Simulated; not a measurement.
# HgSe: what the functional changes, part 2 of 2

Aim: hold the geometry of HgSe and change the functional (LDA, PBEsol, r²SCAN), with LAPW and PAW, to see how pressure and electronic structure move. Some runs scale the volume too.

Several functionals; a database cell (COD). Earlier steps stand in the parts before.

## 5. LDA, PAW, volume × 1.04

Input file input.yaml:

```yaml
crystal:
  lattice:
    - [0.0, 3.07595195, 3.07595195]
    - [3.07595195, 0.0, 3.07595195]
    - [3.07595195, 3.07595195, 0.0]
  atoms:
    - { symbol: Hg, position: [0.0, 0.0, 0.0] }
    - { symbol: Se, position: [0.75, 0.75, 0.75] }
kpoints:
  mp_grid: { grid: [8, 8, 8] }
scf:
  occupations: { method: fermi_dirac, width: 0.01 }
hamiltonian:
  xc: lda
  pseudopotentials: { kind: paw }
output:
  forces: true
  stress: true
  eigenvalues: true
  efg: { contact_densities: true }
```

The log of the run (excerpt; [...] marks lines left out):

```text
Hg: output.efg is read without spin–orbit coupling, which moves field gradients at and beside such atoms by some per cent and up to a factor of two; PAW files take it under magnetization.noncollinear and magnetization.spin_orbit
[...]
Pseudopotentials: kind: paw
Pseudopotential: Hg, paw, valence charge 20, recommended cutoff 420 eV (normal)
Pseudopotential: Se, paw, valence charge 16, recommended cutoff 420 eV (normal)
Functional definition: SPW92
[...]
Crystal: 2 atoms, lattice volume = 58.206 Å³
Basis set: ecut = 420 eV, 1139 PW (Γ)
Bands: 22, of which v1, the nominal top of the filled ones, is band 18 counted from 1 (17 counted from 0)
Symmetry: 24 space group operations
Space group: F-43m (ITA 216), of the structure as read, at distance tolerance 3.9e-5 Å
k-points: 29 of 512 (time reversal used)
[...]
Free energy (F): -18906.039467 eV
[...]
E sigma→0 (E₀):  -18906.039430 eV
Entropy (-TS):   -0.000075 eV (-0.037 meV/atom)
Fermi energy:    7.975227 eV
[...]
--- Forces (eV/Å), atoms counted from 1 ---
  atom   1  Hg    -0.00000000    -0.00000000     0.00000000
  atom   2  Se     0.00000000    -0.00000000     0.00000000
[...]
--- Stress (GPa, compression-positive) ---
       -2.256171       0.000000      -0.000000
        0.000000      -2.256171       0.000000
       -0.000000       0.000000      -2.256171
  P = ⅓ Tr σ = -2.2562 GPa (-22.562 kbar)
--- PAW observables at the nuclei: V_zz in 10²¹ V/m², potentials from the cell's mean, atoms counted from 1 ---
  atom   1  Hg V_zz =    -0.000000   η = 0.0000   by run symmetry: forbidden
            electrostatic potential = -16788.177899 V   contact ρ = 14075311.806716 e/Å³
  atom   2  Se V_zz =    +0.000000   η = 0.0000   by run symmetry: forbidden
            electrostatic potential = -4710.505667 V   contact ρ = 261632.193527 e/Å³
--- Band table (eV; the first three rows and the last of 29) ---
[... band rows left out ...]
[...]
```

Wall time 4.6 s (1 thread, shared host).

This run gives: pressure -2.26 GPa; no gap.

## 6. PBEsol, LAPW

Input file input.yaml:

```yaml
crystal:
  lattice:
    - [0.0, 3.036, 3.036]
    - [3.036, 0.0, 3.036]
    - [3.036, 3.036, 0.0]
  atoms:
    - { symbol: Hg, position: [0.0, 0.0, 0.0] }
    - { symbol: Se, position: [0.75, 0.75, 0.75] }
kpoints:
  mp_grid: { grid: [8, 8, 8] }
  band_path:
    path:
      - [0.0, 0.0, 0.0]
      - [-0.5, -0.5, 0.0]
      - [-0.375, -0.375, 0.25]
      - [-0.375, 0.0, 0.375]
      - [0.0, 0.0, 0.0]
      - [0.0, 0.0, 0.5]
      - [-0.5, -0.25, 0.25]
      - [-0.5, -0.5, 0.0]
    npoints: 5
scf:
  occupations: { method: fermi_dirac, width: 0.01 }
hamiltonian:
  xc: pbesol
  pseudopotentials: { kind: all_electron, lapw: { basis_error: 0.0005 } }
output:
  forces: true
  stress: true
  eigenvalues: true
```

The log of the run (excerpt; [...] marks lines left out):

```text
LAPW: plane waves up to 8.886 Å⁻¹, error target 5.0e-4 eV per atom; small_component_spin mean_spin; Se in spheres of 1.260 Å, 24 of its electrons in bands, Dirac shells []; Hg in spheres of 1.370 Å, 44 of its electrons in bands, Dirac shells []
[...]
[... 3 set-up lines as earlier in the session ...]
Functional definition: PBEsol
[...]
Crystal: 2 atoms, lattice volume = 55.967 Å³
Basis set: ecut = 300.8172580955339 eV, 645 PW (Γ), exchange–correlation at level 2
Bands: 41, of which v1, the nominal top of the filled ones, is band 34 counted from 1 (33 counted from 0)
[... 2 set-up lines as earlier in the session ...]
[...]
the basis was enlarged: its passes take 197.2 KiB over the memory plan, 1 of 1 planned eigensolver slots
[...]
SCF iter   7: F=-599765.640992 eV  HF=-599765.640992 eV  |F-HF|=2.42e-8  |Δ(HF+E_count)|=   1.76e-7  Δρ=5.51e-6  dr2=9.75e-9  ethr=5.45e-10  ⟨swp⟩=3.0  Hψ=3567  notcnv=0
[...]
NSCF: frozen V_eff on 36 k-points
SCF converged after 7 iterations
Free energy (F): -599765.640992 eV
[...]
E sigma→0 (E₀):  -599765.640955 eV
Entropy (-TS):   -0.000075 eV (-0.037 meV/atom)
Fermi energy:    10.393123 eV
[...]
--- Forces (eV/Å), atoms counted from 1 ---
  atom   1  Hg     0.00000000    -0.00000000     0.00000000
  atom   2  Se    -0.00000000     0.00000000     0.00000000
[...]
--- Stress (GPa, compression-positive) ---
        1.689731       0.000000      -0.000000
        0.000000       1.689731       0.000000
       -0.000000       0.000000       1.689731
  P = ⅓ Tr σ = 1.6897 GPa (16.897 kbar)
--- Band table (eV; the first three rows and the last of 29) ---
[...]
```

It took 34 s on 1 thread, shared host.

Read from it: pressure 1.69 GPa; no gap.

## 7. PBEsol, PAW

Edit input.yaml of step 6 so:

```diff
@@ -25,3 +25,3 @@
   xc: pbesol
-  pseudopotentials: { kind: all_electron, lapw: { basis_error: 0.0005 } }
+  pseudopotentials: { kind: paw }
 output:
@@ -30 +30,2 @@
   eigenvalues: true
+  efg: { contact_densities: true }
```

The log of the run (excerpt; [...] marks lines left out):

```text
Hg: output.efg is read without spin–orbit coupling, which moves field gradients at and beside such atoms by some per cent and up to a factor of two; PAW files take it under magnetization.noncollinear and magnetization.spin_orbit
[...]
[... 4 set-up lines as earlier in the session ...]
[...]
Crystal: 2 atoms, lattice volume = 55.967 Å³
Basis set: ecut = 420 eV, 1067 PW (Γ), exchange–correlation on 60×60×60 points (8 copies of the dense FFT grid, shifted against one another)
Bands: 22, of which v1, the nominal top of the filled ones, is band 18 counted from 1 (17 counted from 0)
[... 2 set-up lines as earlier in the session ...]
[...]
Free energy (F): -19092.620058 eV
[...]
E sigma→0 (E₀):  -19092.620021 eV
Entropy (-TS):   -0.000075 eV (-0.037 meV/atom)
Fermi energy:    8.814758 eV
[...]
--- Forces (eV/Å), atoms counted from 1 ---
  atom   1  Hg    -0.00000000     0.00000000    -0.00000000
  atom   2  Se     0.00000000    -0.00000000    -0.00000000
[...]
--- Stress (GPa, compression-positive) ---
        1.675579       0.000000      -0.000000
        0.000000       1.675579       0.000000
       -0.000000       0.000000       1.675579
  P = ⅓ Tr σ = 1.6756 GPa (16.756 kbar)
--- PAW observables at the nuclei: V_zz in 10²¹ V/m², potentials from the cell's mean, atoms counted from 1 ---
  atom   1  Hg V_zz =    -0.000000   η = 0.0000   by run symmetry: forbidden
            electrostatic potential = -16788.694844 V   contact ρ = 14111498.023131 e/Å³
  atom   2  Se V_zz =    +0.000000   η = 0.0000   by run symmetry: forbidden
            electrostatic potential = -4711.078809 V   contact ρ = 262401.478017 e/Å³
--- Band table (eV; the first three rows and the last of 29) ---
[... band rows left out ...]
[...]
```

It took 7.6 s on 1 thread, shared host.

Read from it: pressure 1.68 GPa; no gap.

## 8. r²SCAN, LAPW

Edit input.yaml of step 7 so:

```diff
@@ -24,4 +24,4 @@
 hamiltonian:
-  xc: pbesol
-  pseudopotentials: { kind: paw }
+  xc: r2scan
+  pseudopotentials: { kind: all_electron, lapw: { basis_error: 0.0005 } }
 output:
@@ -30,2 +30 @@
   eigenvalues: true
-  efg: { contact_densities: true }
```

The log of the run (excerpt; [...] marks lines left out):

```text
LAPW: plane waves up to 8.885 Å⁻¹, error target 5.0e-4 eV per atom; small_component_spin mean_spin; Se in spheres of 1.259 Å, 24 of its electrons in bands, Dirac shells []; Hg in spheres of 1.370 Å, 44 of its electrons in bands, Dirac shells []
[...]
[... 3 set-up lines as earlier in the session ...]
Functional definition: r2SCAN
[...]
Crystal: 2 atoms, lattice volume = 55.967 Å³
Basis set: ecut = 300.7921506933868 eV, 645 PW (Γ), exchange–correlation at level 3
Bands: 41, of which v1, the nominal top of the filled ones, is band 34 counted from 1 (33 counted from 0)
[... 2 set-up lines as earlier in the session ...]
[...]
the basis was enlarged: its passes take 825.2 KiB over the memory plan, 1 of 1 planned eigensolver slots
[...]
SCF iter   8: F=-600030.277649 eV  HF=-600030.277649 eV  |F-HF|=5.82e-9  |Δ(HF+E_count)|=   1.72e-7  Δρ=1.67e-6  dr2=9.90e-10  dr2_τ=4.70e-9  ethr=5.78e-11  ⟨swp⟩=3.0  Hψ=3714  notcnv=0
[...]
NSCF: frozen V_eff on 36 k-points
SCF converged after 8 iterations
Free energy (F): -600030.277649 eV
[...]
E sigma→0 (E₀):  -600030.277612 eV
Entropy (-TS):   -0.000075 eV (-0.037 meV/atom)
Fermi energy:    10.242956 eV
[...]
--- Forces (eV/Å), atoms counted from 1 ---
  atom   1  Hg     0.00000000    -0.00000000    -0.00000000
  atom   2  Se    -0.00000000     0.00000000     0.00000000
[...]
--- Stress (GPa, compression-positive) ---
        3.133226       0.000000      -0.000000
        0.000000       3.133226       0.000000
       -0.000000       0.000000       3.133226
  P = ⅓ Tr σ = 3.1332 GPa (31.332 kbar)
--- Band table (eV; the first three rows and the last of 29) ---
[...]
```

Wall time 45 s (1 thread, shared host).

In short: pressure 3.13 GPa; no gap.

## 9. r²SCAN, PAW

Edit input.yaml of step 8 so:

```diff
@@ -25,3 +25,3 @@
   xc: r2scan
-  pseudopotentials: { kind: all_electron, lapw: { basis_error: 0.0005 } }
+  pseudopotentials: { kind: paw }
 output:
@@ -30 +30,2 @@
   eigenvalues: true
+  efg: { contact_densities: true }
```

The log of the run (excerpt; [...] marks lines left out):

```text
Hg: output.efg is read without spin–orbit coupling, which moves field gradients at and beside such atoms by some per cent and up to a factor of two; PAW files take it under magnetization.noncollinear and magnetization.spin_orbit
[...]
[... 1 set-up line as earlier in the session ...]
Pseudopotential: Hg, paw, valence charge 20, recommended cutoff 500 eV (meta_gga)
Pseudopotential: Se, paw, valence charge 16, recommended cutoff 500 eV (meta_gga)
[... 1 set-up line as earlier in the session ...]
[...]
Crystal: 2 atoms, lattice volume = 55.967 Å³
Basis set: ecut = 500 eV, 1411 PW (Γ), exchange–correlation on 128×128×128 points (64 copies of the dense FFT grid, shifted against one another)
Bands: 22, of which v1, the nominal top of the filled ones, is band 18 counted from 1 (17 counted from 0)
[... 2 set-up lines as earlier in the session ...]
[...]
Free energy (F): -19306.429236 eV
[...]
E sigma→0 (E₀):  -19306.429199 eV
Entropy (-TS):   -0.000075 eV (-0.037 meV/atom)
Fermi energy:    8.670543 eV
[...]
--- Forces (eV/Å), atoms counted from 1 ---
  atom   1  Hg    -0.00000000     0.00000000     0.00000000
  atom   2  Se     0.00000000    -0.00000000     0.00000000
[...]
--- Stress (GPa, compression-positive) ---
        3.133747       0.000000      -0.000000
       -0.000000       3.133747       0.000000
       -0.000000       0.000000       3.133747
  P = ⅓ Tr σ = 3.1337 GPa (31.337 kbar)
--- PAW observables at the nuclei: V_zz in 10²¹ V/m², potentials from the cell's mean, atoms counted from 1 ---
  atom   1  Hg V_zz =    -0.000000   η = 0.0000   by run symmetry: forbidden
            electrostatic potential = -16788.779415 V   contact ρ = 14123013.797159 e/Å³
  atom   2  Se V_zz =    +0.000000   η = 0.0000   by run symmetry: forbidden
            electrostatic potential = -4711.708715 V   contact ρ = 262660.648773 e/Å³
--- Band table (eV; the first three rows and the last of 29) ---
[... band rows left out ...]
[...]
```

It took 15 s on 1 thread, shared host.

This run gives: pressure 3.13 GPa; no gap.

## 10. Functionals side by side

```
                     run  pressure (GPa)  SCF cycles, all passes
               LDA, LAPW           -0.23                       7
                LDA, PAW           -0.24                       6
LDA, LAPW, volume × 1.04           -2.25                       7
 LDA, PAW, volume × 1.04           -2.26                       6
            PBEsol, LAPW            1.69                       7
             PBEsol, PAW            1.68                       6
            r²SCAN, LAPW            3.13                       8
             r²SCAN, PAW            3.13                       6
```

## 11. What came out

What follows sums up all 2 parts.

```
                          quantity      value
              pressure, LDA (LAPW)  -0.23 GPa
           pressure, PBEsol (LAPW)   1.69 GPa
           pressure, r²SCAN (LAPW)   3.13 GPa
pressure, LDA, LAPW, volume × 1.04  -2.25 GPa
```

In words: At the same cell the pressure rises in the order LDA (-0.2 GPa) < PBEsol (1.7 GPa) < r²SCAN (3.1 GPa) (LAPW): the lower it is, the smaller the cell that the functional wants. A straight line through the two LDA volumes puts zero pressure near 27.86 Å³/atom. Over the pairs set side by side here (LDA, LDA, PBEsol, r²SCAN), PAW stays within 0.01 GPa of LAPW. Spin-orbit coupling is left out, though the cell holds Hg; in elements this heavy it can shift bands and gaps by tenths of an eV.
